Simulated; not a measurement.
# Two states of MnCO₃

```
Mn C O
1.0
     2.41522    1.39443    5.27963
    -2.41522    1.39443    5.27963
     0.00000   -2.78886    5.27963
Mn C O
2 2 6
Direct
  0.00000 0.00000 0.00000
  0.50000 0.50000 0.50000
  0.25000 0.25000 0.25000
  0.75000 0.75000 0.75000
  0.51920 0.98080 0.25000
  0.25000 0.51920 0.98080
  0.98080 0.25000 0.51920
  0.48080 0.01920 0.75000
  0.75000 0.48080 0.01920
  0.01920 0.75000 0.48080
```

Level: PBE, with U_eff = 6.63 eV on Mn d (all-electron-ortho-atomic projectors); 420 eV; 5×5×5 Γ-centred mesh; cold occupations (width 0.2123 eV); the program, fixed geometry.

State A: Mn1 down, Mn2 up (collinear spin). State B: Mn1 up, Mn2 up (collinear spin).

Question: Which state is lower, and how do they differ?

Answer: They are level within 1 meV an atom.

| state | free energy (meV/atom) | largest moment in a small sphere (μB) | net moment (μB/cell) | gap on mesh (eV) | pressure (GPa) | largest force (eV/Å) |
| --- | --- | --- | --- | --- | --- | --- |
| A | 0.0 | 4.35 | 0.00 | 4.40 | 1.2 | 0.53 |
| B | 1.0 | 4.35 | 10.00 | 3.79 | 1.4 | 0.53 |

Origin: a database entry at a rescaled volume. Caveats: wide smearing; an odd or shifted mesh can miss the band edges, so this level's true gap may be smaller.

Of two timed runs behind this (inputs of 10 atoms), the shorter took 45 s of wall time and the longer 96 s, on 2 threads (processor not recorded). The program was a development build.
